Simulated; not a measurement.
BiPt under changes of volume

One of the cells (22.131 Å³/atom); the others are scaled copies at fixed shape and fractional positions:

```xyz
4
Lattice="4.3150 0.0000 0.0000 -2.1575 3.7369 0.0000 0.0000 0.0000 5.4900" Properties=species:S:1:pos:R:3 pbc="T T T"
Bi    2.1575    1.2456    4.1175
Bi    0.0000    2.4913    1.3725
Pt    0.0000    0.0000    2.7450
Pt    0.0000    0.0000    0.0000
```

* Program: an electronic-structure code
* Functional: PBEsol
* Potentials or basis: built-in PAW
* Cutoff: 420 eV (not typed: the program's choice for these potentials)
* k mesh: 7 × 7 × 5
* Occupations: fermi-dirac, width 0.05 eV
* Spin: no spin polarisation

```tsv
volume (Å³/atom)	energy over the lowest point (meV/atom)	pressure (GPa)
20.803	?	?
21.246	34.71	8.9
21.689	14.86	5.6
22.131	3.61	2.6
22.574	0.00	0.0
23.016	3.17	-2.3
23.459	12.36	-4.3
```

Task: What does the run at 20.803 Å³/atom give?

Result: Energy over the lowest point 64.25 meV/atom; pressure 12.6 GPa.

Worked out: A Birch-Murnaghan fit of order 3 (a polynomial in V^(-2/3)) to the other rows has its minimum at 22.58 Å³/atom with B0 = V·E''(V) = 125 GPa and B' = 5.0 at fixed shape and positions, which overstates the stiffness. It gives 64.28 meV/atom at 20.803 Å³/atom, against the run's 64.25, and -dE/dV = 12.6 GPa, against 12.6.

Energies are extrapolated to zero smearing.

Caveats: the PAW data sets come from PBE, with cores solved anew for the run's functional, which leaves a small shift of forces and pressure.

Time and hardware: 7 timed runs behind this (PBEsol single point; inputs of 4 atoms) took 1.9 to 2.7 s of wall time each (median 2.1 s), on 2 threads of AMD EPYC 7R13 (Zen 3). Launch command: `dft run input.yaml --threads 2 --pin off --max-ram 5632MiB --backend cpu --events-out ev --progress --plain --runs-dir out`. The hosts were shared with other jobs. The program was a development build.
